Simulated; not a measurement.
# Relaxing HRh

The calculation used DFT PBEsol, scalar-relativistic, plane waves, PAW. Run with 420 eV cutoff, 14×14×10 k-mesh, Gaussian smearing of 0.10 eV, no spin polarisation.

What was changed: uniaxial strain along a, with b, c and atoms relaxed: +1.5 %.

Input:

```yaml
crystal:
  lattice:
    - [2.0247712314, 2.0247712314, 0.0]
    - [-1.9873678219, 1.9873678219, 0.0]
    - [0.0, 0.0, 3.9747356439]
  atoms:
    - { symbol: H, position: [0.5, 0.5, 0.0] }
    - { symbol: H, position: [0.0, 0.0, 0.5] }
    - { symbol: Rh, position: [0.0, 0.0, 0.0] }
    - { symbol: Rh, position: [0.5, 0.5, 0.5] }
basis:
  ecutwfc: 420
kpoints:
  mp_grid: { grid: [14, 14, 10] }
hamiltonian:
  xc: pbesol
scf:
  occupations: { method: gaussian, width: 0.1 }
output:
  forces: true
  stress: true
  eigenvalues: true
relax:
  adjacent_minimum: "off"
  f_tol: 0.008
  max_steps: 40
  cell: { stress_tol: 0.05, fix: [a, angles] }
```

F is the free energy. Steps run on the plane waves of an earlier cell, but the last one, and at times one on the way, on a freshly chosen basis, so a repeated geometry can differ a little in energy. The held parts of the cell keep their stress, so P needn't end at zero.

Steps:

```
step F − F(1) (eV) largest force component (eV/Å) V (Å³/atom) P (GPa)
   1         0.0000                           0.000        7.997    -1.83
   2        -0.0005                           0.000        7.940     0.00
   3        -0.0006                           0.000        7.965    -0.79
   4        -0.0005                           0.000        7.965    -0.79
```

Relaxed structure:

```
CELL_PARAMETERS angstrom
2.02477 2.02477 0.00000
-1.98248 1.98248 0.00000
0.00000 0.00000 3.96846
ATOMIC_POSITIONS crystal
H 0.50000 0.50000 0.00000
H 0.00000 0.00000 0.50000
Rh 0.00000 0.00000 0.00000
Rh 0.50000 0.50000 0.50000
```

Symmetry: Immm, No. 71, orthorhombic system. The conventional cell has a = 2.804 Å, b = 2.863 Å, c = 3.968 Å, α = 90.00°, β = 90.00°, γ = 90.00°. H (site symmetry mmm) is surrounded by 6 Rh at 1.98 to 2.00 Å. Around Rh (site symmetry mmm) lie 6 H at 1.98 to 2.00 Å.

The run converged. The run took of the order of 40 core-seconds.